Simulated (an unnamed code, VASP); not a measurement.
**Cross-check of BP (F-43m) between VASP and the unnamed code**

One calculation is typed for both programs; each brings its own data sets. How far apart do they land? The cell is taken from a series of runs on this material, whose earlier steps may have relaxed, scaled, displaced or heated it; both programs get it as it stands.

Main program and level: unnamed code; plane waves, with VASP 6.6.1 beside it; r2SCAN.

## 1. The starting structure

The structure is cubic, space group F-43m (No. 216). The conventional cell has a = 4.672 Å, b = 4.672 Å, c = 4.672 Å, α = 90.00°, β = 90.00°, γ = 90.00°. Nearest to B lie 4 P at 2.02 Å. Nearest to P lie 4 B at 2.02 Å. Farther neighbours are not listed.

As a file:

```
B P
1.0
     0.00000    2.33623    2.33623
     2.33623    0.00000    2.33623
     2.33623    2.33623    0.00000
B P
1 1
Direct
  0.00000 0.00000 0.00000
  0.75000 0.75000 0.75000
```

## 2. VASP: single point, r2SCAN, pair 1

With cell and atoms fixed, the geometry can't cause a difference; cores, projectors, grids and the points listed under the comparison can.

Lines of VASP's logs that name or quote its potential files are left out.

Input file INCAR:

```
SYSTEM = BP
PREC = Accurate
ENCUT = 460
EDIFF = 1E-06
NELM = 120
ISMEAR = -1
SIGMA = 0.01
LREAL = .FALSE.
ALGO = Normal
METAGGA = R2SCAN
LASPH = .TRUE.
NBANDS = 10
LORBIT = 11
LWAVE = .FALSE.
LCHARG = .FALSE.
ISIF = 2
GGA_COMPAT = .FALSE.
EFERMI = MIDGAP
LMIXTAU = .TRUE.
KPAR = 8
```

Input file POSCAR:

```
BP
1.0
    0.0000000000      2.3362309708      2.3362309708
    2.3362309708      0.0000000000      2.3362309708
    2.3362309708      2.3362309708      0.0000000000
B P
1 1
Direct
    0.0000000000      0.0000000000      0.0000000000
    0.7500000000      0.7500000000      0.7500000000
```

Input file KPOINTS:

```
Automatic mesh
0
Gamma
10 10 10
0 0 0
```

PAW data sets: B and P (PBE family, release 64).

Launch:

```bash
> mpirun -np 8 vasp_std
```

Numbers of over 12 decimals in the logs are rounded to 6 here.

The log of the run:

```text
[banner, memory and clock lines left out]
running    8 mpi-ranks, on    1 nodes
 distrk:  each k-point on    1 cores,    8 groups
 distr:  one band on    1 cores,    1 groups

 POSCAR found type information on POSCAR B P
 POSCAR found :  2 types and       2 ions
|                                                                             |
|           W    W    AA    RRRRR   N    N  II  N    N   GGGG   !!!           |
|           W    W   A  A   R    R  NN   N  II  NN   N  G    G  !!!           |
|           W    W  A    A  R    R  N N  N  II  N N  N  G       !!!           |
|           W WW W  AAAAAA  RRRRR   N  N N  II  N  N N  G  GGG   !            |
|           WW  WW  A    A  R   R   N   NN  II  N   NN  G    G                |
|           W    W  A    A  R    R  N    N  II  N    N   GGGG   !!!           |
|                                                                             |
|     For optimal performance we recommend to set                             |
|       NCORE = 2 up to number-of-cores-per-socket                            |
|     NCORE specifies how many cores store one orbital (NPAR=cpu/NCORE).      |
|     This setting can greatly improve the performance of VASP for DFT.       |
|     The default, NCORE=1 might be grossly inefficient on modern             |
|     multi-core architectures or massively parallel machines. Do your        |
|     Unfortunately you need to use the default for GW and RPA                |
|     calculations (for HF NCORE is supported but not extensively tested      |
|     yet).                                                                   |
|                                                                             |

|                                                                             |
|               ----> ADVICE to this user running VASP <----                  |
|                                                                             |
|     You enforced a specific xc type in the INCAR file but a different       |
|     [... a line on the potential file left out ...]
|     I HOPE YOU KNOW WHAT YOU ARE DOING!                                     |
|                                                                             |

 LDA part: xc-table for (None), standard interpolation
 POSCAR, INCAR and KPOINTS ok, starting setup
 FFT: planning ... GRIDC
 FFT: planning ... GRID_SOFT
 FFT: planning ... GRID
 WAVECAR not read
 entering main loop
       N       E                     dE             d eps       ncg     rms          rms(c)
DAV:   1     0.219911885617E+01    0.21991E+01   -0.38812E+03   948   0.679E+02
DAV:   2    -0.184685181165E+02   -0.20668E+02   -0.19687E+02  1348   0.103E+02
DAV:   3    -0.189630888689E+02   -0.49457E+00   -0.49384E+00  1158   0.152E+01
DAV:   4    -0.189650920810E+02   -0.20032E-02   -0.20030E-02  1174   0.112E+00
DAV:   5    -0.189651022927E+02   -0.10212E-04   -0.10212E-04  1142   0.738E-02    0.699E+00
DAV:   6    -0.171652745973E+02    0.17998E+01   -0.98780E-01  1104   0.559E+00    0.437E+00
DAV:   7    -0.170588414189E+02    0.10643E+00   -0.32232E-01   962   0.349E+00    0.112E+00
DAV:   8    -0.171056222426E+02   -0.46781E-01   -0.18774E-01   956   0.335E+00    0.473E-01
DAV:   9    -0.171844482697E+02   -0.78826E-01   -0.11584E-02  1096   0.870E-01    0.274E-01
DAV:  10    -0.171954887028E+02   -0.11040E-01   -0.25524E-03  1040   0.417E-01    0.204E-01
DAV:  11    -0.172125070661E+02   -0.17018E-01   -0.52204E-03   950   0.714E-01    0.712E-02
DAV:  12    -0.172131024265E+02   -0.59536E-03   -0.16357E-03  1062   0.337E-01    0.382E-02
DAV:  13    -0.172130042358E+02    0.98191E-04   -0.45024E-05  1194   0.573E-02    0.690E-02
DAV:  14    -0.172131935153E+02   -0.18928E-03   -0.77937E-05  1006   0.752E-02    0.956E-03
DAV:  15    -0.172132267365E+02   -0.33221E-04   -0.61567E-06  1008   0.233E-02    0.891E-03
DAV:  16    -0.172132387753E+02   -0.12039E-04   -0.22878E-06   972   0.148E-02    0.489E-03
DAV:  17    -0.172132340502E+02    0.47251E-05   -0.98397E-07   804   0.102E-02    0.137E-03
DAV:  18    -0.172132357096E+02   -0.16594E-05   -0.38877E-07   500   0.533E-03    0.313E-04
DAV:  19    -0.172132354238E+02    0.28585E-06   -0.16160E-08   498   0.126E-03
   1 F= -.17213235E+02 E0= -.17213235E+02  d E =0.000000E+00
```

Parts of OUTCAR (step 2):

```text
ion  position               nearest neighbor table
   1  0.000  0.000  0.000-   2 2.02   2 2.02   2 2.02   2 2.02
   2  0.750  0.750  0.750-   1 2.02   1 2.02   1 2.02   1 2.02

  LATTYP: Found a face centered cubic cell.
 ALAT       =     4.6724619416

 Subroutine GETGRP returns: Found 24 space group operations
 (whereof 24 operations were pure point group operations)

The static configuration has the point symmetry T_d .

 Found     47 irreducible k-points:

   k-points           NKPTS =     47   k-points in BZ     NKDIM =     47   number of bands    NBANDS=     10

   dimension x,y,z NGX =    24 NGY =   24 NGZ =   24
   dimension x,y,z NGXF=    48 NGYF=   48 NGZF=   48

   ENCUT  =  460.0 eV  33.81 Ry    5.81 a.u.   5.78  5.78  5.78*2*pi/ulx,y,z

   NELECT =       8.0000    total number of electrons

 k-points in reciprocal lattice and weights: Automatic mesh
   0.00000000  0.00000000  0.00000000       0.001
   0.10000000  0.00000000  0.00000000       0.008
   0.20000000  0.00000000  0.00000000       0.008
   0.30000000  0.00000000  0.00000000       0.008
   0.40000000  0.00000000  0.00000000       0.008
   0.50000000  0.00000000  0.00000000       0.004
   0.10000000  0.10000000  0.00000000       0.006
   0.20000000  0.10000000  0.00000000       0.024
   0.30000000  0.10000000  0.00000000       0.024
[...]
-0.30000000  0.40000000  0.20000000       0.024
  -0.30000000  0.50000000  0.20000000       0.012

 average (electrostatic) potential at core
       1 -27.2978       2 -85.2765

 E-fermi :   7.1542

 k-point     1 :       0.0000    0.0000    0.0000
  band No.  band energies     occupation
      1      -9.0958      2.00000
      2       6.3751      2.00000
      3       6.3751      2.00000
      4       6.3751      2.00000
      5       9.8985      0.00000
      6       9.8985      0.00000
      7       9.8985      0.00000
      8      13.0185      0.00000
      9      18.1493      0.00000
    ...

 k-point     2 :       0.1000    0.0000    0.0000
  band No.  band energies     occupation
      1      -8.9198      2.00000
      2       5.0665      2.00000
      3       6.0881      2.00000
      4       6.0881      2.00000
      5      10.2895      0.00000
      6      10.2986      0.00000
      7      10.2986      0.00000
      8      13.6516      0.00000
      9      18.1641      0.00000
    ...

 k-point     3 :       0.2000    0.0000    0.0000
  band No.  band energies     occupation
      1      -8.3997      2.00000
      2       2.7340      2.00000
      3       5.5354      2.00000
      4       5.5354      2.00000
      5      10.3667      0.00000
      6      11.0273      0.00000
      7      11.0273      0.00000
      8      15.1370      0.00000
      9      17.5962      0.00000
    ...

  Total       -2.0795940     -2.0795940     -2.0795940     -0.0000000     -0.0000000      0.0000000
  in kB     -130.6507231   -130.6507231   -130.6507231     -0.0000000     -0.0000000      0.0000000
  external PRESSURE =    -130.6507231 kB  Pullay stress =       0.0000000 kB

  energy-cutoff  :      460.00
  volume of cell :       25.50
      direct lattice vectors                 reciprocal lattice vectors
     0.000000000  2.336230971  2.336230971    -0.214019935  0.214019935  0.214019935
     2.336230971  0.000000000  2.336230971     0.214019935 -0.214019935  0.214019935
     2.336230971  2.336230971  0.000000000     0.214019935  0.214019935 -0.214019935

 POSITION                                       TOTAL-FORCE (eV/Angst)
 -----------------------------------------------------------------------------------
      0.00000      0.00000      0.00000         0.000000     -0.000000     -0.000000
      3.50435      3.50435      3.50435        -0.000000      0.000000      0.000000
 -----------------------------------------------------------------------------------
    total drift:                                0.000000      0.000000     -0.000000

  FREE ENERGIE OF THE ION-ELECTRON SYSTEM (eV)
  ---------------------------------------------------
  free  energy   TOTEN  =       -17.2132354238 eV

  energy  without entropy=      -17.2132354238  energy(sigma->0) =      -17.21323542

 total charge
# of ion       s       p       d       tot
------------------------------------------
    1        0.661   1.163   0.000   1.824
    2        0.985   1.533   0.000   2.519
--------------------------------------------------
tot          1.646   2.697   0.000   4.343

[... 3 further parts left out ...]
```

The run ends at a pressure of -13.07 GPa.

## 3. The unnamed code: single point, r2SCAN, pair 1

The unnamed code runs on its PAW soft_1 files.

The same cell, functional, mesh and smearing now go to the unnamed code.

Input file input.yaml:

```yaml
crystal:
  lattice:
    - [0.0, 2.3362309708, 2.3362309708]
    - [2.3362309708, 0.0, 2.3362309708]
    - [2.3362309708, 2.3362309708, 0.0]
  atoms:
    - { symbol: B, position: [0.0, 0.0, 0.0] }
    - { symbol: P, position: [0.75, 0.75, 0.75] }
basis:
  ecutwfc: 500
  xc_grid: 2
hamiltonian:
  xc: r2scan
  pseudopotentials: { kind: paw, paw: { folder: soft_1 } }
kpoints:
  mp_grid: { grid: [10, 10, 10] }
scf:
  occupations: { method: fermi_dirac, width: 0.01 }
  max_iter: 80
```

Launch:

```bash
> dft run input.yaml --threads 4 --pin off --max-ram 7536MiB --backend cpu --events-out ev --progress --plain --runs-dir out
```

The log of the run:

```text
Engine: dft, aarch64-unknown-linux-gnu
Pseudopotentials: kind: paw
Pseudopotential: B, paw, valence charge 3, recommended cutoff 500 eV (meta_gga), soft_1/B.paw
Pseudopotential: P, paw, valence charge 5, recommended cutoff 500 eV (meta_gga), soft_1/P.paw
Functional definition: r2SCAN
  parameter k0 = 0.174
  parameter k1 = 0.065
  parameter a1 = 4.9479
  exchange = r2scan_x(k0 = k0, k1 = k1, a1 = a1)
  correlation = r2scan_c
Crystal: 2 atoms, lattice volume = 25.502 Å³
Basis set: ecut = 500 eV, 645 PW (Γ), exchange–correlation on 50×50×50 points (8 copies of the dense FFT grid, shifted against one another)
Bands: 8, of which v1, the nominal top of the filled ones, is band 4 counted from 1 (3 counted from 0)
Symmetry: 24 space group operations
Space group: F-43m (ITA 216), of the structure as read, at distance tolerance 2.9e-5 Å
k-points: 47 of 1000 (time reversal used)
Non-local potential: B, projectors of the file, l = 0: 2, l = 1: 2, l = 2: 1
Non-local potential: P, projectors of the file, l = 0: 2, l = 1: 2, l = 2: 1
PAW form: soft (Blöchl's): semilocal exchange-correlation on the pseudo side does not see the compensation charge
PAW frozen core: B, regenerated for the run's functional (the file was generated under x = pbe(κ = 0.804, μ = 0.219515), c = pbe(β = 0.066725))
PAW frozen core: P, regenerated for the run's functional (the file was generated under x = pbe(κ = 0.804, μ = 0.219515), c = pbe(β = 0.066725))
PAW one-centre angular grid: B, 302 points (default); XC on 223 of its mesh's 2233 points in the sphere
PAW one-centre angular grid: P, 302 points (default); XC on 160 Gauss nodes
Initial density: superposition of atomic densities (chi_scale 0.1, normalization cell, long waves kept (reshape's long-wave potential 0.00 eV rms))
Initial wavefunctions: pseudopotential atomic-orbital guess
Functional: x = r2scan, c = r2scan; τ floored in thin density (d = 2e-4 eV/Å³)
SCF iter   1: F=—  HF=-916.889438 eV  |F-HF|=—  |Δ(HF+E_count)|=         —  Δρ=7.45e-2  dr2=1.52e0  dr2_τ=1.64e-1  ethr=3.10e-3  ⟨swp⟩=6.2  Hψ=3587  notcnv=0
preconditioner: auto → none  [insulator: Δε(μ)=1.888 eV  Ē_g=13.020 eV  σ=0.010 eV  W_gap=1.00  n_scr=0 (ndim 8)  ℏωp=20.8 eV  f_vac=0.000  D(μ)=0.00/eV (n_scr^D=0)  ε∞_Penn≈3.6]
SCF iter   2: F=—  HF=-916.589175 eV  |F-HF|=—  |Δ(HF+E_count)|=   3.00e-1  Δρ=2.84e-2  dr2=1.42e-1  dr2_τ=1.09e-2  ethr=3.10e-3  ⟨swp⟩=2.3  Hψ=1088  notcnv=0
SCF iter   3: F=—  HF=-916.594316 eV  |F-HF|=—  |Δ(HF+E_count)|=   5.14e-3  Δρ=1.08e-2  dr2=1.91e-2  dr2_τ=9.47e-4  ethr=1.77e-3  ⟨swp⟩=2.3  Hψ=607  notcnv=0
SCF iter   4: F=—  HF=-916.596090 eV  |F-HF|=—  |Δ(HF+E_count)|=   1.77e-3  Δρ=1.34e-3  dr2=2.65e-4  dr2_τ=9.00e-6  ethr=2.39e-4  ⟨swp⟩=3.2  Hψ=729  notcnv=0
SCF iter   5: F=—  HF=-916.596168 eV  |F-HF|=—  |Δ(HF+E_count)|=   7.87e-5  Δρ=1.01e-4  dr2=2.04e-6  dr2_τ=8.32e-8  ethr=3.31e-6  ⟨swp⟩=3.0  Hψ=761  notcnv=0
SCF iter   6: F=—  HF=-916.596170 eV  |F-HF|=—  |Δ(HF+E_count)|=   1.42e-6  Δρ=9.63e-6  dr2=1.52e-8  dr2_τ=7.55e-10  ethr=1.25e-9  ⟨swp⟩=3.8  Hψ=989  notcnv=0
SCF iter   7: F=-916.596170 eV  HF=-916.596170 eV  |F-HF|=1.28e-11  |Δ(HF+E_count)|=   7.03e-9  Δρ=6.72e-7  dr2=1.01e-10  dr2_τ=1.76e-12  ethr=1.90e-10  ⟨swp⟩=1.0  Hψ=1094  notcnv=0
SCF 1 converged in 7 iterations: F = -916.596170 eV  dr2 = 1.01e-10
  greatest PAW one-centre occupation: 0.759 electrons in one spin orbital (limit 2), on the P atom at site 1 (counted from 0), in its partial waves of l = 0
SCF converged after 7 iterations
Free energy (F): -916.596170 eV
Harris-Foulkes:  -916.596170 eV  (|F-HF|=1.28e-11)
Internal energy: -916.596170 eV  (E = F + TS)
E sigma→0 (E₀):  -916.596170 eV
Fermi energy:    8.808241 eV
--- Per-component energies (eV) ---
  E_band       = 12.367253
  E_kinetic    = 116.371679
  E_local      = -66.930391  (includes V_loc(G=0)·N_el)
  E_nonlocal   = 38.548252
  E_hartree    = 18.228375
  E_xc         = -100.010637
  E_vxc        = -106.897427  (∫ρ·V_xc dr)
  E_paw        = -645.418388  (= ΣΔE_a)
  E_vpaw       = -10.039435  (= ΣTr[D̂ρ^β])
  E_aug_tail   = 0.000000  (compensation charges beyond the density's cutoff)
  E_vtau       = 4.857799  (kinetic-family band-sum trace: ∫τ·v_τ [+ j·A + Jᵃ·Aᵃ] dr)
  E_ewald      = -277.275776
  E_core_change = -0.109284  (= ΣΔE_core)
  E_smearing   = -0.000000  (= −TS)
  E_closure    = 0.000000  (closes the sum)
  Σ components = -916.596170   (vs F -916.596170, Δ=0.00e0)
```

Wall time 1.3 s (4 threads of Arm Neoverse V1, shared host); peak memory 0.27 GiB.

## 4. Comparison

Known differences besides the potentials themselves: VASP keeps PBE cores, the unnamed code makes them for the functional; the cutoff is 500 eV in the unnamed code and 460 eV in VASP. Total energies have different zeros and are not compared.

Compared:

| quantity | unnamed code | VASP | difference |
| --- | --- | --- | --- |
| gap on the k mesh (eV) | 1.528 | 1.558 | -0.031 |

A gap on the mesh is an upper bound, since the band edges may lie between its points.

(Part 1 of 3 ends here.)

[Lines on the potential files, build, host, timing and source positions are cut from VASP's logs without a mark.]

[Logs are printed without paths, hosts, clocks, repeated set-up lines and the standing remarks that a program may print on its own settings, such as how far it seeks lower states.]

[Hosts, paths, dates, database ids (printed as entryN), source tags and the programs' standing remarks are cut or masked in the printed files.]

[VASP runs that did not converge can be left out without a line of their own.]
